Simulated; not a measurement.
# Two states of NiPtF₆

```
Ni F Pt
1.0
     0.00000    2.88029    9.22877
     4.98880    0.00000    0.00000
     0.00000   -2.88029    4.61438
Ni F Pt
2 12 2
Cartesian
  2.4944 -1.4401 2.3072
  0.0000 0.0000 6.9216
  4.0285 -1.2889 8.0798
  1.5341 0.1512 12.6942
  4.0908 -1.6274 3.4654
  1.5964 -0.1872 8.0798
  1.8583 0.0360 3.4654
  4.3527 1.4761 8.0798
  3.4547 -0.1512 1.1490
  0.9603 1.2889 5.7634
  3.3924 0.1872 5.7634
  0.8980 1.6274 10.3778
  0.6361 -1.4761 5.7634
  3.1305 -0.0360 10.3778
  0.0000 0.0000 0.0000
  2.4944 1.4401 4.6144
```

Single point with PBE. Cutoff 420 eV, PAW datasets, 3×4×5 Γ-centred k mesh, fermi-dirac filling (width 0.1 eV).

State A: Ni1 up, Ni2 down (collinear spin). State B: Ni1 up, Ni2 up (collinear spin).

Q: Compare the two self-consistent states.

A: They are level within 1 meV an atom.

```tsv
state	free energy (meV/atom)	largest moment in a small sphere (μB)	net moment (μB/cell)	gap on mesh (eV)	pressure (GPa)	largest force (eV/Å)
A	0.5	1.60	0.00	1.16	8.7	0.98
B	0.0	1.60	4.00	1.08	8.7	0.98
```

Origin: a database entry at a rescaled volume. Caveats: an odd or shifted mesh can miss the band edges, so this level's true gap may be smaller; no spin-orbit coupling, which can shift this gap by tenths of an eV; gaps of Fe, Co and Ni magnets come out low on these datasets.

Of two timed runs behind this (inputs of 16 atoms), the shorter took 76 s of wall time and the longer 86 s, on 2 threads (processor not recorded). The program was a development build.
